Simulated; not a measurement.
A 5-atom cell of AgNO3 started from a crystallographic database at its r2SCAN+rVV10 geometry, run at 4 levels of theory. Calculated for a static, non-magnetic cell.

The LDA input:
```yaml
crystal:
  lattice:
    - [2.5291444874, 1.4602022506, 2.6541125403]
    - [-2.5291444874, 1.4602022506, 2.6541125403]
    - [0.0, -2.9204045013, 2.6541125403]
  atoms:
    - { symbol: Ag, position: [0.0074213191, 0.0074213191, 0.0074213191] }
    - { symbol: "N", position: [0.4246704701, 0.4246704701, 0.4246704701] }
    - { symbol: O, position: [0.5653505774, 0.135807056, 0.5653505774] }
    - { symbol: O, position: [0.5653505774, 0.5653505774, 0.135807056] }
    - { symbol: O, position: [0.135807056, 0.5653505774, 0.5653505774] }
kpoints:
  mp_grid: { grid: [6, 6, 6] }
  band_path:
    path:
      - [0.0, 0.0, 0.0]
      - [0.5, 0.5, 0.5]
      - [0.6315449783, 0.3684550217, 0.5]
      - [0.5, -0.3684550217, 0.3684550217]
      - [0.5, 0.0, 0.0]
      - [0.4342275108, -0.4342275108, 0.0]
      - [0.5657724892, 0.0, 0.4342275108]
      - [0.5, 0.0, 0.5]
      - [0.0, 0.0, 0.5]
      - [0.5263089957, 0.4736910043, 0.5]
    npoints: 1
hamiltonian:
  xc: lda
scf:
  occupations: { method: fixed }
  n_extra_bands: 5
output:
  forces: true
  stress: true
  eigenvalues: true
```

Main results, then, where recorded, the levels near the gap in eV from the Fermi energy (columns number the bands from 0), one row a point of the path (Γ, T, H₂, H₀, L, S₀, S₂, F, L, T–H₂ (0.20)):
```
Crystal: 5 atoms, lattice volume = 58.811 Å³
Symmetry: 6 space group operations
Space group: R3m (ITA 160)
```
```
Basis set: ecut = 420 eV, 1167 PW (Γ)
k-points: 32 of 216 (time reversal used)
SCF 1 converged in 7 iterations: F = -9491.212119 eV  dr2 = 8.41e-8
Free energy (F): -9491.212119 eV
Fermi energy:    6.515653 eV
--- Forces (eV/Å), atoms counted from 1 ---
  atom   1  Ag      0.00000      0.00000    -0.10282
  atom   2  N       0.00000      0.00000      0.01167
  atom   3  O     -0.26242      0.15151      0.03041
  atom   4  O       0.00000    -0.30302      0.03041
  atom   5  O       0.26242      0.15151      0.03041
--- Stress (GPa, compression-positive) ---
       -5.504302       0.000000       0.000000
        0.000000      -5.504302       0.000000
        0.000000       0.000000      -2.014202
  P = ⅓ Tr σ = -4.3409 GPa (-43.409 kbar)
```
```tsv
band_18	band_19	band_20	band_21	band_22	band_23
-0.978	-0.834	-0.834	1.958	2.998	7.247
-0.785	-0.785	-0.695	1.373	4.655	7.229
-1.118	-0.830	-0.420	1.936	4.911	7.597
-1.118	-0.830	-0.420	1.936	4.911	7.597
-1.291	-0.681	0.000	2.889	4.689	6.166
-1.132	-0.951	-0.297	2.824	4.976	7.322
-1.132	-0.951	-0.297	2.824	4.976	7.322
-1.120	-1.058	-0.261	2.787	4.947	7.288
-1.291	-0.681	0.000	2.889	4.689	6.166
-0.807	-0.793	-0.668	1.401	4.670	7.246
```

The LDA gap is indirect, 1.37 eV (L to T), below the direct gap of 2.07 eV at T.

Problem. In the first input these blocks are replaced (the band path and keys that only write files left aside):
```yaml
hamiltonian:
  xc: r2scan
```
What comes out?

Solution.
```
Basis set: ecut = 500 eV, 1473 PW (Γ)
k-points: 32 of 216 (time reversal used)
SCF 1 converged in 7 iterations: F = -9688.077287 eV  dr2 = 2.26e-8
Free energy (F): -9688.077287 eV
Fermi energy:    6.432153 eV
--- Forces (eV/Å), atoms counted from 1 ---
  atom   1  Ag      0.00000      0.00000    -0.00442
  atom   2  N       0.00000      0.00000    -0.00267
  atom   3  O     -0.06484      0.03744      0.00238
  atom   4  O       0.00000    -0.07488      0.00238
  atom   5  O       0.06484      0.03744      0.00238
--- Stress (GPa, compression-positive) ---
        1.210614       0.000000       0.000000
        0.000000       1.210614       0.000000
        0.000000       0.000000       1.611342
  P = ⅓ Tr σ = 1.3442 GPa (13.442 kbar)
```
```tsv
band_18	band_19	band_20	band_21	band_22	band_23
-1.073	-0.751	-0.751	2.746	3.490	7.947
-0.792	-0.721	-0.721	1.988	5.626	7.946
-1.024	-0.771	-0.430	2.496	5.859	8.428
-1.024	-0.771	-0.430	2.496	5.859	8.428
-1.194	-0.619	0.000	3.356	5.557	7.092
-1.048	-0.865	-0.281	3.289	5.941	8.263
-1.048	-0.865	-0.281	3.289	5.941	8.263
-1.015	-0.991	-0.245	3.254	5.924	8.215
-1.194	-0.619	0.000	3.356	5.557	7.092
-0.777	-0.740	-0.705	2.013	5.640	7.968
```
r2SCAN gives an indirect gap of 1.99 eV, from L to T; the least direct gap is 2.71 eV at T. With the atoms held, the mean pressure is +1.34 GPa (compression positive).

Problem. Another run on the same cell gave
```
Basis set: ecut = 500 eV, 1473 PW (Γ)
k-points: 13 of 64 (time reversal used)
SCF 1 stopped early in 4 iterations: F = -9688.081242 eV  dr2 = 2.07e-4
SCF 2 converged in 6 iterations: F = -9687.160174 eV  dr2 = 7.64e-8
hybrid outer 1: dexx = +1.366e-3 eV, tail = 1.07e-6 eV
SCF 3 converged in 4 iterations: F = -9687.160180 eV  dr2 = 7.63e-10
hybrid outer 2: dexx = +8.561e-9 eV, tail = 1.76e-9 eV, Δε = 4.33e-4 eV, ΔF = 2.83e-3 eV/Å
Free energy (F): -9687.160180 eV
Fermi energy:    5.767013 eV
--- Forces (eV/Å), atoms counted from 1 ---
  atom   1  Ag      0.00000      0.00000      0.00431
  atom   2  N       0.00000      0.00000    -0.01691
  atom   3  O     -0.52825      0.30498      0.00418
  atom   4  O       0.00000    -0.60997      0.00418
  atom   5  O       0.52825      0.30498      0.00418
--- Stress (GPa, compression-positive) ---
       -1.335767       0.000000       0.000000
        0.000000      -1.335767       0.000000
        0.000000       0.000000       1.801890
  P = ⅓ Tr σ = -0.2899 GPa (-2.899 kbar)
```
```tsv
band_18	band_19	band_20	band_21	band_22	band_23
-1.099	-0.746	-0.746	3.749	4.517	9.091
-0.809	-0.703	-0.703	2.968	6.720	9.054
-1.033	-0.759	-0.438	3.485	6.962	9.508
-1.033	-0.759	-0.438	3.485	6.962	9.508
-1.202	-0.608	0.000	4.379	6.614	8.127
-1.042	-0.878	-0.283	4.310	7.040	9.313
-1.042	-0.878	-0.283	4.310	7.040	9.313
-1.037	-0.984	-0.245	4.273	7.027	9.266
-1.202	-0.608	0.000	4.379	6.614	8.127
-0.784	-0.723	-0.696	2.993	6.734	9.075
```
Which level of theory and mesh gave it?

Solution. It is r2SCANh, judged by the exchange loop and the size of the gap (a near hybrid could fit too), on 4×4×4; the blocks that differ from the first input, but for the band path:
```yaml
kpoints:
  mp_grid: { grid: [4, 4, 4] }
hamiltonian:
  xc: r2scanh
```
r2SCANh gives an indirect gap of 2.97 eV, from L to T; the least direct gap is 3.67 eV at T. With the atoms held, the mean pressure is -0.3 GPa (compression positive). The stress of a hybrid is loosely converged here.

Problem. Another run on the same cell gave
```
Basis set: ecut = 420 eV, 1167 PW (Γ)
k-points: 13 of 64 (time reversal used)
SCF 1 stopped early in 3 iterations: F = -9670.478493 eV  dr2 = 1.36e-4
SCF 2 stopped early in 7 iterations: F = -9672.606926 eV  dr2 = 7.03e-6
hybrid outer 1: dexx = +4.270e-2 eV, tail = 1.30e-4 eV
SCF 3 converged in 6 iterations: F = -9672.607250 eV  dr2 = 2.38e-10
hybrid outer 2: dexx = +2.305e-6 eV, tail = 9.06e-8 eV, Δε = 3.42e-3 eV, ΔF = 3.01e-2 eV/Å
SCF 4 converged in 2 iterations: F = -9672.607250 eV  dr2 = 6.67e-10
hybrid outer 3: dexx = +4.059e-9 eV, tail = 1.53e-9 eV, Δε = 2.70e-4 eV, ΔF = 4.23e-4 eV/Å
Free energy (F): -9672.607250 eV
Fermi energy:    4.914384 eV
--- Forces (eV/Å), atoms counted from 1 ---
  atom   1  Ag      0.00000      0.00000      0.02098
  atom   2  N       0.00000      0.00000    -0.01261
  atom   3  O     -1.05216      0.60746    -0.00282
  atom   4  O       0.00000    -1.21493    -0.00282
  atom   5  O       1.05216      0.60746    -0.00282
--- Stress (GPa, compression-positive) ---
       -1.893439       0.000000       0.000000
        0.000000      -1.893439       0.000000
        0.000000       0.000000       4.370230
  P = ⅓ Tr σ = 0.1945 GPa (1.945 kbar)
```
```tsv
band_18	band_19	band_20	band_21	band_22	band_23
-1.082	-0.764	-0.764	5.168	6.040	10.732
-0.781	-0.692	-0.692	4.387	8.191	10.631
-1.081	-0.751	-0.443	4.930	8.455	10.997
-1.081	-0.751	-0.443	4.930	8.455	10.997
-1.235	-0.617	0.000	5.899	8.077	9.529
-1.060	-0.919	-0.291	5.821	8.527	10.730
-1.060	-0.919	-0.291	5.821	8.527	10.730
-1.112	-0.982	-0.250	5.781	8.515	10.690
-1.235	-0.617	0.000	5.899	8.077	9.529
-0.758	-0.714	-0.688	4.413	8.206	10.649
```
Which level of theory and mesh gave it?

Solution. It is DDH-PBE0, judged by the exchange loop and the size of the gap (a near hybrid could fit too), on 4×4×4; the blocks that differ from the first input, but for the band path:
```yaml
crystal:
  host: atoms
kpoints:
  mp_grid: { grid: [4, 4, 4] }
hamiltonian:
  xc:
    exchange: pbe
    correlation: pbe
    exx: { coeff: inverse_dielectric }
```
With DDH-PBE0 the valence top lies at L and the conduction bottom at T, 4.39 eV higher; the smallest vertical gap, at T, is 5.08 eV. With the atoms held, the mean pressure is +0.2 GPa (compression positive). The stress of a hybrid is loosely converged here.

Small level splittings and stresses of the hybrids carry the error of their coarser meshes.

Totals of different functionals can't be compared.

Spin-orbit coupling is left out.

The meshes of the hybrids are coarse, so their gaps aren't converged to the digits shown.

Run times: 6 of the runs behind this (inputs of 5 atoms) took 3.4 to 91 s of wall time each (median 19 s), on 2 threads (processor not recorded). Of these: LDA single point, 3.4 s; PBE band structure, 5.6 s; r2SCAN single point, 6.7 s; r2SCAN+rVV10 relaxation, 91 s. Launch command: `dft run input.yaml --threads 2 --pin off --max-ram 29491MiB --backend cpu --events-out ev --progress --plain --runs-dir out`. Each time covers all that its run computed. The program was a development build.
